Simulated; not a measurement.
Ag2O: the effect of strain

Ag2O:

```
Ag O
1.0
     4.52928    0.00000    0.00000
     0.00000    4.52928    0.00000
     0.00000    0.00000    4.71800
Ag O
4 2
Direct
  0.75000 0.25000 0.75000
  0.75000 0.75000 0.25000
  0.25000 0.75000 0.75000
  0.25000 0.25000 0.25000
  0.50000 0.50000 0.50000
  0.00000 0.00000 0.00000
```

The cell isn't the ideal one: strained by -4 %.

Alike in all runs:

```yaml
Program: an electronic-structure code
Task: relaxation of the atoms
Functional: PBE
Potentials_or_basis: built-in PAW
Cutoff: "420 eV (not typed: the program's choice for these potentials)"
k_mesh: 5 × 5 × 5
Occupations: fermi-dirac, width 0.05 eV
Spin: no spin polarisation
```

Each run relaxes the cell or the atoms first.

```tsv
strain	gap on the mesh (eV)	pressure (GPa)
-0.04	0.13	14.2
-0.02	none	9.1
-0.01	?	?
```

**Question.** What does the run with strain -0.01 give?

**Answer.** gap on the mesh none; pressure 6.9 GPa.

Caveats: the relaxation stopped at its first step, so nothing moved; the thresholds are loose for stress; odd divisions of the mesh miss points on the zone boundary, where band edges often lie, so the gap on the mesh can be too wide (some runs).

A k mesh can miss the band edges.

A gap of «none» marks a metal or a gap under the smearing width.

Time and hardware: 3 timed runs behind this (PBE relaxation; inputs of 6 atoms) took 2.5 to 2.8 s of wall time each, on 2 threads of Arm Neoverse V2. Launch command: `dft run input.yaml --threads 2 --pin off --max-ram 5632MiB --backend cpu --events-out ev --progress --plain --runs-dir out`. The hosts were shared with other jobs. The program was a development build.
